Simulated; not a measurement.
SnS₂: Cr on a Sn site

All numbers below come from an electronic-structure code, DFT PBE, scalar-relativistic, plane waves, PAW. Run with 420 eV cutoff, 2×2×2 k-mesh, Gaussian smearing of 0.01 eV, collinear spin.

Host crystal, relaxed:

```
CELL_PARAMETERS angstrom
3.70312 0.00000 0.00000
-1.85156 3.20700 0.00000
0.00000 0.00000 6.82768
ATOMIC_POSITIONS crystal
Sn 0.00000 0.00000 0.00000
S 0.33333 0.66667 0.21645
S 0.66667 0.33333 0.78355
```

Supercell of 12 atoms, rows in host cell vectors: 0 0 1; 2 0 0; 0 2 0. Atoms relax at the host's cell, keeping the symmetry that the supercell leaves at the site. The cell is small, so energies carry finite-size errors of tenths of an eV. The host's Kohn–Sham gap is 1.53 eV. Atoms are taken from and returned to the elements' standard states. Charged cells are corrected for image charges with the computed static dielectric tensor (mean 12.3) and aligned with the host's potential at far atoms (alignment terms reach 0.52 eV; the program doubts the alignment in some charges, where it is up to 0.52 eV). No band-filling term is added, and the Fermi level counts from the host's valence band top.

Defect: Cr on a Sn site set at (0.000, 0.000, 0.000) of the host cell. Before relaxation its nearest neighbours are 6 S at 2.60 Å.

```tsv
charge	E_f at the valence band top (eV)	over the neutral state (eV)	moment (μB)	largest move (Å)	atoms near the site
+1	0.12	-0.02	1.00	0.19	6 S at 2.41 Å
0	0.14	0.00	2.00	0.18	6 S at 2.42 Å
-1	0.74	0.59	3.00	0.15	6 S at 2.45 Å
```

Among the charges computed the stable one is +1 at the valence band top, changing to 0 at 0.02 eV, changing to -1 at 0.59 eV. In charge +1, 0 the cell has partly filled bands: a level of the defect may be part filled, the carrier may sit in the host's bands, or levels may cross between the k points, so transitions that involve it are doubtful. Without the alignment that the program doubts, the level (+1/0) would lie at -0.50 eV, outside the gap, so these runs don't decide whether the defect changes charge there.

Cost: 4 runs of about 5.1 core-minutes in all, on Intel Xeon Processor @ 2.50GHz (Skylake/Cascade Lake) (shared hosts).